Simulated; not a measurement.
Crystal: VSe2.

```
CELL_PARAMETERS angstrom
3.35500 0.00000 0.00000
-1.67750 2.90552 0.00000
0.00000 0.00000 6.13400
ATOMIC_POSITIONS crystal
Se 0.66667 0.33333 0.75000
Se 0.33333 0.66667 0.25000
V 0.00000 0.00000 0.00000
```

| Quantity | Value |
| --- | --- |
| Program | unnamed code |
| Task | relaxation of cell and atoms |
| Functional | LDA |
| Potentials or basis | built-in PAW |
| Cutoff | 420 eV (not typed: the program's choice for these potentials) |
| k mesh | 9 × 9 × 5 |
| Occupations | fermi-dirac, width 0.05 eV |
| Spin | collinear spin, ferromagnetic start |
| Starting moments | [0.0, 0.0, 2.0] μB |
| Hubbard terms | V d U = 3 eV |

At the start: volume 19.93 Å³/atom.

Problem. Where does the relaxation end?

Solution. It ends after 14 steps and the volume is 19.33 Å³/atom (-3.0 %); space group C2/m (No. 12, to 0.05 Å); moment 1.22 μB per cell.

The path:
| step | energy change (eV) | largest force (eV/Å) | volume (Å³) |
| --- | --- | --- | --- |
| 1 | 0.0000 | 0.2507 | 59.79 |
| 2 | -0.0263 | 0.0962 | 57.76 |
| 3 | -0.0284 | 0.0114 | 58.45 |
| 4 | -0.0298 | 0.0061 | 58.25 |
| 5 | -0.0298 | 0.0096 | 58.12 |
| 6 | -0.0298 | 0.0000 | 58.15 |
| 7 | -0.0296 | 0.0001 | 58.15 |
| 8 | -0.0339 | 0.0818 | 58.15 |
| 9 | -0.0508 | 0.1081 | 58.31 |
| 10 | -0.0579 | 0.1021 | 58.05 |
| 11 | -0.0592 | 0.0057 | 57.97 |
| 12 | -0.0592 | 0.0031 | 58.00 |
| 13 | -0.0595 | 0.0030 | 58.00 |
| 14 | -0.0595 | 0.0030 | 58.00 |

Final structure:
```yaml
crystal:
  lattice:
    - [3.34848, -0.09917, -0.01312]
    - [-1.76012, 3.04862, 0.00000]
    - [-0.02398, -0.01385, 5.78035]
  atoms:
    - { symbol: Se, position: [0.66550, 0.33275, 0.73777] }
    - { symbol: Se, position: [0.33450, 0.66725, 0.26223] }
    - { symbol: V, position: [0.00000, 0.00000, 0.00000] }
```

Caveat: the magnetic or orbital state may not be the lowest; the plane-wave basis is chosen anew once the cell has moved, so the energies of steps on either side of that aren't comparable; the PAW data sets come from PBE, with cores solved anew for the run's functional, which leaves a small shift of forces and pressure.
